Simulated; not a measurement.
**Varying the input for LiCNO**

All trials start from this input:

```yaml
crystal:
  lattice:
    - [1.6439881806, 0.9491570186, 4.7620539288]
    - [-1.6439881806, 0.9491570186, 4.7620539288]
    - [0.0, -1.8983140372, 4.7620539288]
  atoms:
    - { symbol: Li, position: [0.005259, 0.005259, 0.005259] }
    - { symbol: C, position: [0.497462, 0.497462, 0.497462] }
    - { symbol: "N", position: [0.41396, 0.41396, 0.41396] }
    - { symbol: O, position: [0.583319, 0.583319, 0.583319] }
basis:
  ecutwfc: 420
kpoints:
  mp_grid: { grid: [6, 6, 6] }
hamiltonian:
  xc: pbe
scf:
  occupations: { method: gaussian, width: 0.1 }
output:
  forces: true
  stress: true
  eigenvalues: true
```

Command:

```bash
dft run input.yaml --threads 1 --pin off --max-ram 1331MiB --backend cpu --events-out ev --progress --plain --runs-dir out
```

The run converges in 7 SCF iterations on 32 irreducible k-points: pressure -0.15 GPa, largest force 0.350 eV/Å, gap on the sampled k-points 4.81 eV.

Settings here are deliberately varied, not converged. Each trial's input is given as a difference from the reference's; energies are extrapolated to zero smearing where there is one, and pressure is positive in compression. Charged cells sit in a uniform background, and their pressures hang on that convention.

Trial 1:

```diff
 hamiltonian:
-  xc: pbe
+  xc: blyp
```

The run converges in 7 SCF iterations on 32 irreducible k-points: pressure 0.69 GPa, largest force 0.404 eV/Å, gap on the sampled k-points 4.84 eV. Forces of BLYP on these PAW sets can be off by 10 %.

Trial 2 (volume scaled):

```diff
 crystal:
   lattice:
-    - [1.6439881806, 0.9491570186, 4.7620539288]
-    - [-1.6439881806, 0.9491570186, 4.7620539288]
-    - [0.0, -1.8983140372, 4.7620539288]
+    - [1.6918980512, 0.9768177953, 4.9008319262]
+    - [-1.6918980512, 0.9768177953, 4.9008319262]
+    - [0.0, -1.9536355906, 4.9008319262]
 basis:
-  ecutwfc: 420
+  ecutwfc: 370
 kpoints:
-  mp_grid: { grid: [6, 6, 6] }
+  mp_grid: { kspacing: 0.55 }
 scf:
-  occupations: { method: gaussian, width: 0.1 }
+  occupations: { method: gaussian, width: 0.11 }
 output:
+  optics: { e_range: [0, 10], sigma: 0.2 }
```

The run converges in 10 SCF iterations on 13 irreducible k-points: energy 52.6 meV per atom above the reference, pressure -9.29 GPa, largest force 2.953 eV/Å, gap on the sampled k-points 4.55 eV. It warns that the cutoff lies under the recommended one, 420 eV for these potentials.

Trial 3 (volume scaled):

```diff
 crystal:
   lattice:
-    - [1.6439881806, 0.9491570186, 4.7620539288]
-    - [-1.6439881806, 0.9491570186, 4.7620539288]
-    - [0.0, -1.8983140372, 4.7620539288]
+    - [1.5983450044, 0.9228049185, 4.6298417455]
+    - [-1.5983450044, 0.9228049185, 4.6298417455]
+    - [0.0, -1.8456098371, 4.6298417455]
+total_charge: 0.5
 kpoints:
-  mp_grid: { grid: [6, 6, 6] }
+  mp_grid: { grid: [3, 3, 3] }
 scf:
-  occupations: { method: gaussian, width: 0.1 }
+  occupations: { method: tetrahedron }
+  convergence: { dr2_threshold: "1e-7 eV" }
 output:
+  optics: { e_range: [0, 10], sigma: 0.2 }
```

The run converges in 8 SCF iterations on 6 irreducible k-points: pressure 19.81 GPa (with the neutralising background of the charged cell), largest force 4.958 eV/Å, no gap. It warns that the printed bands weren't solved further after the SCF; that optics were asked on partly filled bands; that the SCF threshold is loose for the stress; that forces and stress under tetrahedra may miss the energy's slope.

Trial 4:

```diff
 crystal:
   atoms:
-    - { symbol: "N", position: [0.41396, 0.41396, 0.41396] }
+    - { symbol: "N", position: [0.41396, 0.41396, 0.41396], spin: -4.0 }
 kpoints:
-  mp_grid: { grid: [6, 6, 6] }
+  mp_grid: { kspacing: 0.91 }
 hamiltonian:
+  hubbard: { sites: [{ species: "N", l: p, u_eff: 1.1 }], projectors: atomic }
 scf:
-  occupations: { method: gaussian, width: 0.1 }
+  occupations: { method: fixed }
+  lower_state_search: "off"
+  eigensolver: { kind: davidson }
+  max_iter: 54
 output:
+  populations: true
+magnetization:
+  spin_polarized: true
```

The program refuses the input:

```text
Error: inconsistent input (scf.occupations.method, magnetization): a σ = 0 step fill (method: fixed, or a smearing width below the step floor) with no hard lock on the total moment puts the same N_el/2 bands in each spin channel, which gives a total moment of zero, but the starting moments sum to -4.0000 μB …
```

Next try, with these keys changed back:

```diff
 scf:
-  occupations: { method: fixed }
+  occupations: { method: gaussian, width: 0.1 }
```

The run converges in 18 SCF iterations on 6 irreducible k-points: pressure -0.75 GPa, largest force 0.540 eV/Å, gap on the sampled k-points 4.98 eV, cell moment 0.00 μB. It warns that the starting moments were lost. Under a U the state reached may not be the lowest.

Trial 5:

```diff
 basis:
-  ecutwfc: 420
+  ecutwfc: "15 Ha"
 kpoints:
-  mp_grid: { grid: [6, 6, 6] }
+  mp_grid: { grid: [3, 3, 3], shift: [0.5, 0.5, 0.5] }
 hamiltonian:
+  dispersion: none
 scf:
-  occupations: { method: gaussian, width: 0.1 }
+  occupations: { method: fermi_dirac, width: 0.28 }
+  max_iter: 20
+  self_checks: high
```

The run converges in 7 SCF iterations on 6 irreducible k-points: pressure 0.07 GPa, largest force 0.350 eV/Å, gap on the sampled k-points 4.91 eV. It warns that the cutoff lies under the recommended one, 420 eV for these potentials.

Trial 6:

```diff
-basis:
-  ecutwfc: 420
+basis: {}
 kpoints:
-  mp_grid: { grid: [6, 6, 6] }
+  mp_grid: { grid: [3, 3, 3], shift: [0.5, 0.5, 0.5] }
 hamiltonian:
+  pseudopotentials: { kind: nc }
 scf:
-  occupations: { method: gaussian, width: 0.1 }
+  occupations: { method: tetrahedron }
```

The run converges in 9 SCF iterations on 6 irreducible k-points: at 1240 eV, the cutoff that these potentials take when none is typed, pressure -0.22 GPa, largest force 0.450 eV/Å, gap on the sampled k-points 4.89 eV. It warns that the printed bands weren't solved further after the SCF; that forces and stress under tetrahedra may miss the energy's slope.

Trial 7:

```diff
+total_charge: 12
-basis:
-  ecutwfc: 420
+basis: {}
 kpoints:
-  mp_grid: { grid: [6, 6, 6] }
+  mp_grid: { grid: [3, 3, 3], shift: [0.89, 0.91, 0.55] }
 hamiltonian:
-  xc: pbe
+  xc: pbesol
 scf:
-  occupations: { method: gaussian, width: 0.1 }
+  occupations: { method: methfessel_paxton }
+  eigensolver: { kind: davidson, full_accuracy: true }
+  max_iter: 80
+  convergence: { dr2_threshold: "1e-11 eV" }
```

The run converges in 73 SCF iterations on 27 irreducible k-points: pressure 31.35 GPa (with the neutralising background of the charged cell), largest force 74.896 eV/Å. It warns that the mesh lowers the symmetry.

Trial 8:

```diff
+total_charge: -0.5
```

The run converges in 8 SCF iterations on 32 irreducible k-points: pressure -0.64 GPa (with the neutralising background of the charged cell), largest force 1.383 eV/Å, no gap.

Trial 9 (volume scaled):

```diff
 crystal:
   lattice:
-    - [1.6439881806, 0.9491570186, 4.7620539288]
-    - [-1.6439881806, 0.9491570186, 4.7620539288]
-    - [0.0, -1.8983140372, 4.7620539288]
+    - [1.7421318125, 1.0058202709, 5.0463414154]
+    - [-1.7421318125, 1.0058202709, 5.0463414154]
+    - [0.0, -2.0116405418, 5.0463414154]
-basis:
-  ecutwfc: 420
+basis: {}
 kpoints:
-  mp_grid: { grid: [6, 6, 6] }
+  mp_grid: { grid: [3, 3, 3] }
 scf:
+  max_iter: 80
+  convergence: { dr2_threshold: "1e-7 eV" }
```

The run converges in 7 SCF iterations on 6 irreducible k-points: energy 125 meV per atom above the reference, pressure -15.85 GPa, largest force 5.332 eV/Å, gap on the sampled k-points 4.32 eV. It warns that the SCF threshold is loose for the stress.

Trial 10:

```diff
+total_charge: 18
-basis:
-  ecutwfc: 420
+basis: {}
 kpoints:
-  mp_grid: { grid: [6, 6, 6] }
+  mp_grid: { kspacing: 0.43 }
 hamiltonian:
-  xc: pbe
+  xc: revpbe
 scf:
+  max_iter: 82
```

The program refuses the input:

```text
Error: inconsistent input (total_charge): 18 leaves 0.000 electrons of the 18 valence electrons — a charged cell must keep at least one electron
```

Next try, with these keys changed back:

```diff
-total_charge: 18
```

The run converges in 7 SCF iterations on 32 irreducible k-points: pressure 2.41 GPa, largest force 0.229 eV/Å, gap on the sampled k-points 5.03 eV. Forces of revPBE on these PAW sets can be off by 10 %.

Trial 11:

```diff
 basis:
-  ecutwfc: 420
+  ecutwfc: -300
 hamiltonian:
-  xc: pbe
+  xc: pbesol
+  hubbard: { sites: [{ species: "N", l: p, u_eff: 1.3 }] }
 scf:
-  occupations: { method: gaussian, width: 0.1 }
+  occupations: { method: fixed }
+  n_extra_bands: 3
+  max_iter: 70
```

The program refuses the input:

```text
Error: invalid value for `basis.ecutwfc`: must be finite and > 0; got -300 eV
```

Next try, with these keys changed back:

```diff
 basis:
-  ecutwfc: -300
+  ecutwfc: 420
```

The run converges in 9 SCF iterations on 32 irreducible k-points: pressure -2.59 GPa, largest force 0.707 eV/Å, gap on the sampled k-points 4.73 eV.

Trial 12:

```diff
 basis:
-  ecutwfc: 420
+  ecutwfc: 370
 hamiltonian:
-  xc: pbe
+  xc: lda
 scf:
-  occupations: { method: gaussian, width: 0.1 }
+  occupations: { method: fermi_dirac, width: "1000 K" }
+  max_iter: 20
```

The run converges in 7 SCF iterations on 32 irreducible k-points: pressure -6.07 GPa, largest force 0.914 eV/Å, gap on the sampled k-points 4.49 eV. It warns that the cutoff lies under the recommended one, 420 eV for these potentials.

Wall times with 4 atoms in the input, where recorded: LDA single point, 3.8 s; revPBE single point, 4.3 s; BLYP single point, 4.4 s; PBE single point (7 runs), 2.1 to 20 s each; PBE+U single point, 6.1 s; PBEsol+U single point, 9.2 s; PBEsol single point, 33 s. They ran on one thread (processor not recorded). Each time covers all that its run computed. The program was a development build.
